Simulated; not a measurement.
## La₂MoO₅ — electric field gradients

The cell is a computed structure from the Materials Project (it need not be an observed phase).

Space group I4/m (No. 87); a = 9.0260, c = 6.0980 Å.

| site | Wyckoff | site symmetry | x | y | z |
| --- | --- | --- | --- | --- | --- |
| La | 8h | m.. | 0.1784 | 0.6079 | 0.0000 |
| Mo | 4e | 4.. | 0.0000 | 0.0000 | 0.7956 |
| O7 | 4d | -4.. | 0.0000 | 0.5000 | 0.7500 |
| O9 | 16i | 1 | 0.0950 | 0.8105 | 0.7346 |

One atom of each set is listed; the run and its k-mesh use a cell of 16 atoms with edges of 7.07, 7.07, 7.07 Å.

Method: Kohn–Sham DFT, r2SCAN, plane waves and PAW, scalar-relativistic, collinear spin, 500 eV cutoff, Γ-centred 4×4×4 k-points, Fermi–Dirac smearing 0.02 eV. Start moments as typed (μB): 2 on each Mo, none on the rest.

V_zz is the principal component of the electric field gradient with the largest magnitude, η = (V_xx − V_yy)/V_zz and C_Q = eQV_zz/h.

139La: I = 7/2, Q = 206.0 mb; Mo-97: I = 5/2, Q = 255.0 mb; ¹⁷O: I = 5/2, Q = -25.58 mb. Nuclear quadrupole moments: year-2017 set (Pyykkö).

```tsv
site	atoms	first shell	V_xx, V_yy, V_zz (10²¹ V/m²)	η	C_Q (MHz)
La	4	8 O at 2.42–2.61 Å	-2.71, -4.71, 7.42	0.27	37.0
Mo	2	4 O at 1.95 Å	-10.84, -10.84, 21.7	0.00	134
O7	2	4 La at 2.42 Å	-0.21, -0.21, 0.42	0.00	-0.260
O9	8	1 Mo at 1.95 Å; also 3 La at 2.56–2.61 Å	-1.04, -1.58, 2.62	0.21	-1.62
```

An axis of threefold or higher order runs through Mo and O7, so V_zz lies along it and η is zero.

At this cell the principal stresses reach 6 GPa in size with r2SCAN, which can matter for small gradients. The largest force is 0.8 eV/Å, so the atoms aren't at the calculated equilibrium and relaxing them would move these values. The program didn't check the stability of this electronic state in full, so a lower one may lie near. Without spin–orbit coupling (the program notes it for La and Mo) the gradients can shift by some per cent, and by up to a factor of two, as the program warns. With a gap of 0.6 eV on this mesh, small gradients can still move by 0.1 × 10²¹ V/m² or more as the k-mesh gets denser. The magnetic order is the one that the run reached from its start moments, not necessarily the measured one.

The run took 1.7 min of wall time (1.7 min of CPU time) and 1.7 GiB at its peak, on 1 thread of Intel Xeon 6975P-C (Granite Rapids) (x86_64; 32 cores open to the job, memory cap 3.0 GiB, no GPU), a shared host with a load of 0.4 a core.
